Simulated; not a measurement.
Here is a calculation.

File input.yaml:

```yaml
crystal:
  lattice:
    - [0.0, 2.024805, 2.024805]
    - [2.024805, 0.0, 2.024805]
    - [2.024805, 2.024805, 0.0]
  atoms:
    - { symbol: Al, position: [0.0, 0.0, 0.0] }
kpoints:
  mp_grid: { grid: [11, 11, 11] }
scf:
  occupations: { method: fermi_dirac, width: 0.05 }
hamiltonian:
  xc: rpbe
  dispersion: d3bj
  pseudopotentials: { kind: all_electron, lapw: { basis_error: 0.001 } }
output:
  forces: true
  stress: true
relax:
  f_tol: 0.02
  max_steps: 60
  cell: {}
```

Potentials or basis: all-electron LAPW, scalar-relativistic.

Launch:

```sh
$ dft run input.yaml --threads 1 --pin off --max-ram 3072MiB --backend cpu --events-out ev --progress --plain --runs-dir out
```

Problem. Predict the space group after relaxing (to 0.05 Å).

Solution. Fm-3m (No. 225).

Problem. What does it give for the relaxed cell?

Solution. a = 2.672 Å, b = 2.672 Å, c = 2.672 Å, α = 60.00°, β = 60.00°, γ = 60.00°.

Problem. Estimate the relaxed volume.

Solution. 13.49 Å³/atom.

Final structure:
```cif
data_structure
_symmetry_space_group_name_H-M 'P 1'
_symmetry_Int_Tables_number 1
_cell_length_a 2.6724
_cell_length_b 2.6724
_cell_length_c 2.6724
_cell_angle_alpha 60.000
_cell_angle_beta 60.000
_cell_angle_gamma 60.000
_cell_volume 13.49
loop_
_atom_site_label
_atom_site_type_symbol
_atom_site_fract_x
_atom_site_fract_y
_atom_site_fract_z
_atom_site_occupancy
Al1 Al 0.00000 0.00000 0.00000 1
```

Caveat: the volume moved by over 15 %; the volume moved by -19 % from the deposited cell, more than functionals usually miss.

The cell as given is a measured one (16.60 Å³/atom); RPBE+D3(BJ) puts the equilibrium volume -18.7 % from it, thermal expansion not counted.

The RPBE+D3(BJ) cell relaxation behind this needed 5.1 s of wall time on one thread of Arm Neoverse V1, with a peak memory of 0.19 GiB. The host was shared, and the program was a development build.
